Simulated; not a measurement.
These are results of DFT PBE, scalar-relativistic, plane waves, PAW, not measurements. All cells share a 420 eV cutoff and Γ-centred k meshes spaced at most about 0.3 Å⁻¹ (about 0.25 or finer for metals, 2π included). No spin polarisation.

Temperature and zero-point effects are left out.

Two forms of In₃Rh were relaxed alike.

A.

Space group P4_2/mnm (No. 136). a = 7.094 Å, b = 7.094 Å, c = 7.272 Å, α = 90.00°, β = 90.00°, γ = 90.00°
```
atom  site  symmetry       x       y       z
  In    4c     2/m..  0.0000  0.5000  0.0000
  In    8j       ..m  0.1521  0.1521  0.2571
  Rh    4f      m.2m  0.3450  0.3450  0.0000
```

B.

Space group Pm-3m (No. 221). a = 4.353 Å, b = 4.353 Å, c = 4.353 Å, α = 90.00°, β = 90.00°, γ = 90.00°
```csv
atom,site,symmetry,x,y,z
In,3c,4/mm.m,0.0000,0.5000,0.5000
Rh,1a,m-3m,0.0000,0.0000,0.0000
```

Problem. Which is lower in energy, and by how much?

Solution. A is lower, by 0.36 eV/atom. A has space group P4_2/mnm (No. 136), 22.9 Å³/atom and no gap on its mesh; B has the Cu3Au (L1_2) type, space group Pm-3m (No. 221), 20.6 Å³/atom and no gap. Counting all near atoms (those within 1.25 times the shortest distance at each site; a plus sign parts nearer from farther groups; a slash parts the counts of unlike sites), A has In 8/2+8, Rh 8+1 and B has In 12, Rh 12. The lower one is the more open, so pressure narrows the difference. Origin: A, reached from a Materials Project cell; B, invented.

Cells relaxed within their symmetry can be saddle points.
